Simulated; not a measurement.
Structure: GeSe2 (I-42d) from a database of computed structures, at its r2SCAN minimum. Space group I-42d (No. 122), tetragonal; a = 5.958 Å, c = 9.540 Å in the conventional setting, 28.22 Å³ an atom. Ge is surrounded by 4 Se at 2.37 Å; Se is surrounded by 2 Ge at 2.37 Å.

```yaml
crystal:
  lattice:
    - [-2.97905, 2.97905, 4.77012]
    - [2.97905, -2.97905, 4.77012]
    - [2.97905, 2.97905, -4.77012]
  atoms:
    - { symbol: Ge, position: [0.75000, 0.25000, 0.50000] }
    - { symbol: Ge, position: [0.00000, 0.00000, 0.00000] }
    - { symbol: Se, position: [0.63864, 0.62500, 0.51364] }
    - { symbol: Se, position: [0.37500, 0.88864, 0.01364] }
    - { symbol: Se, position: [0.87500, 0.36136, 0.98636] }
    - { symbol: Se, position: [0.11136, 0.12500, 0.48636] }
```

3 runs of a PAW code on this cell differ in the functional (and in the settings that go with it). Levels are in eV from each run's valence top; v1 is the last filled band, c1 the first empty one.

Run A, mean stress 0.0 GPa (compression positive):
```tsv
point	v4	v3	v2	v1	c1	c2
Γ	-1.79	-0.37	-0.37	0.00	2.24	2.86
X	-0.88	-0.88	-0.28	-0.28	2.31	2.31
P	-0.65	-0.65	-0.61	-0.61	2.46	2.46
```

Run B, mean stress -0.1 GPa (compression positive):
```tsv
point	v4	v3	v2	v1	c1	c2
Γ	-1.97	-0.39	-0.39	0.00	3.42	4.16
X	-0.99	-0.99	-0.37	-0.37	3.56	3.56
P	-0.73	-0.73	-0.73	-0.73	3.71	3.71
```

Run C, mean stress +2.1 GPa (compression positive):
```tsv
point	v4	v3	v2	v1	c1	c2
Γ	-1.76	-0.37	-0.37	0.00	1.83	2.52
X	-0.88	-0.88	-0.28	-0.28	1.98	1.98
P	-0.64	-0.64	-0.62	-0.62	2.15	2.15
```

Problem. Match the runs to PBE, r2SCAN, PBE0.

Solution. A is r2SCAN, B is PBE0, C is PBE. In order of the gap: PBE 1.68, r2SCAN 1.99, PBE0 3.24 eV.

No spin polarisation and no zero-point or thermal motion.

Spin-orbit coupling is left out.

The program warns that its thresholds are loose for a hybrid's stress.

The meshes of the hybrids are coarse, so their gaps aren't converged to the digits shown.

Wall time of the runs with 6 atoms in the input: PBE band structure, 27 s; r2SCAN single point, 30 s; PBE relaxation, 41 s; r2SCAN relaxation, 90 s; PBE0 single point, 5.6 min. They ran on 4 threads of Arm Neoverse N1. Launch command: `dft run input.yaml --threads 4 --pin off --max-ram 5529MiB --backend cpu --events-out ev --progress --plain --runs-dir out`. Each time covers all that its run computed. The hosts were shared, so the times are rough. The program was a development build.
